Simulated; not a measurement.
Here is a calculation.

Contents of input.yaml:

```yaml
crystal:
  lattice:
    - [4.0365, 0.0, 0.0]
    - [-2.01825, 3.4957115424, 0.0]
    - [0.0, 0.0, 5.1262]
  atoms:
    - { symbol: Te, position: [0.6666666667, 0.3333333333, 0.75] }
    - { symbol: Te, position: [0.3333333333, 0.6666666667, 0.25] }
    - { symbol: Pd, position: [0.0, 0.0, 0.0] }
hamiltonian:
  xc: pbesol
  pseudopotentials: { kind: paw_fr }
magnetization:
  noncollinear: true
  spin_orbit: true
kpoints:
  mp_grid: { grid: [6, 6, 4] }
  band_path:
    path:
      - [[0.0, 0.0, 0.0], [0.5, 0.0, 0.0], [0.3333333333, 0.3333333333, 0.0], [0.0, 0.0, 0.0], [0.0, 0.0, 0.5], [0.5, 0.0, 0.5], [0.3333333333, 0.3333333333, 0.5], [0.0, 0.0, 0.5]]
      - [[0.5, 0.0, 0.5], [0.5, 0.0, 0.0]]
      - [[0.3333333333, 0.3333333333, 0.0], [0.3333333333, 0.3333333333, 0.5]]
    npoints: 14
scf:
  occupations: { method: fermi_dirac, width: 0.05 }
  n_extra_bands: 7
output:
  forces: true
  stress: true
  eigenvalues: true
  fatbands: true
  write_density: true
  write_potential: true
  elf: true
  volumetric_format: npy
```

Potentials or basis: built-in PAW.

Launch:

```sh
$ dft run input.yaml --threads 2 --pin off --max-ram 5632MiB --backend cpu --events-out ev --progress --plain --runs-dir out
```

What does it give for the band gap on the k mesh?

None (metal or under the smearing width).

Predict the largest force.

0.725 eV/Å.

What does it give for the pressure?

2.6 GPa.

Stress tensor (GPa, compression positive):
```
2.66 0.00 0.00
0.00 2.66 0.00
0.00 0.00 2.44
```

Caveat: the cell's inner coordinates are idealised or old, which leaves forces on the atoms; the PAW data sets come from PBE, with cores solved anew for the run's functional, which leaves a small shift of forces and pressure.

The PBEsol band structure with spin-orbit coupling behind this (3 atoms in its input) took 2.7 min on 2 threads of Intel Xeon at 2.5 GHz (Skylake/Cascade Lake), with a peak memory of 0.88 GiB. The host was shared, and the program was a development build.
